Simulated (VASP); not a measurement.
Runs of VASP 6.6.1 on TiH. The structure is tetragonal, space group P4_2/mmc (No. 131). The conventional cell has a = 2.947 Å, b = 2.947 Å, c = 4.568 Å, α = 90.00°, β = 90.00°, γ = 90.00°. Around Ti (site symmetry mmm) lie 4 H at 1.86 Å. H (site symmetry -4m2) is surrounded by 4 Ti at 1.86 Å. The cell comes from a database or a generator and needn't be the stable form of this composition.

```tsv
task	level	potentials or basis	cell	k mesh	cutoff (eV)	smearing	ions in elastic constants	grid for exact exchange (PRECFOCK)	exchange at q = 0	other keys	mesh quality	gap on the mesh (eV)	pressure (GPa)
relaxation of cell and atoms	optPBE-vdW	VASP PAW PBE potentials, release 64 (Ti, H)	relaxed	9 × 9 × 6	580	gaussian 0.1 eV	-	-	-	-	not flagged	none	0.0
single point	vdW-DF	VASP PAW PBE potentials, release 54 (Ti, H)	as given	9 × 9 × 6	500	tetrahedron	-	-	-	ISMEAR = -5; SIGMA = 0.1	not flagged	none	(b)
single point	RPBE	VASP PAW PBE potentials, release 54 (Ti_sv, H)	as given	9 × 9 × 6	520	gaussian 0.1 eV	-	-	-	-	not flagged	none	4.0
single point	r2SCAN0+D3(BJ)	VASP PAW PBE potentials, release 64 (Ti_sv, H)	as given	5 × 5 × 3	520	fermi-dirac 0.05 eV	-	Normal	truncated	-	coarse	none	(a)
density of states	TPSSh	VASP PAW PBE potentials, release 64 (Ti_pv, H)	as given	5 × 5 × 3	520	tetrahedron	-	Fast	default	-	coarse	0.35	-3.0
```

Alike in all rows: no spin polarisation.

Problem. Estimate the missing entries.

Solution. (a) -6.9; (b) 4.7.

Caveats: some runs use coarse meshes; the PAW data sets were made with another functional, which shifts forces and pressure a little; tetrahedron occupations give inexact forces and stress in metals (some runs); pairwise dispersion overbinds metals, which lowers pressure and volume (some runs); an odd mesh through Γ misses points on the zone boundary, where band edges often lie (some runs).

A gap of «none» marks a metal or a gap under the smearing width.

The runs don't all hold the same shells in valence.

Timing: 5 timed runs behind this (inputs of 4 atoms) took 14 s to 20 min of wall time each (median 61 s), on one MPI rank of Intel Xeon 6975P-C (Granite Rapids). Among them: RPBE single point, 14 s; vdW-DF single point, 28 s; optPBE-vdW cell relaxation, 61 s; r2SCAN0+D3(BJ) single point, 20 min. Each time covers all that its run computed. The hosts were shared with other jobs.
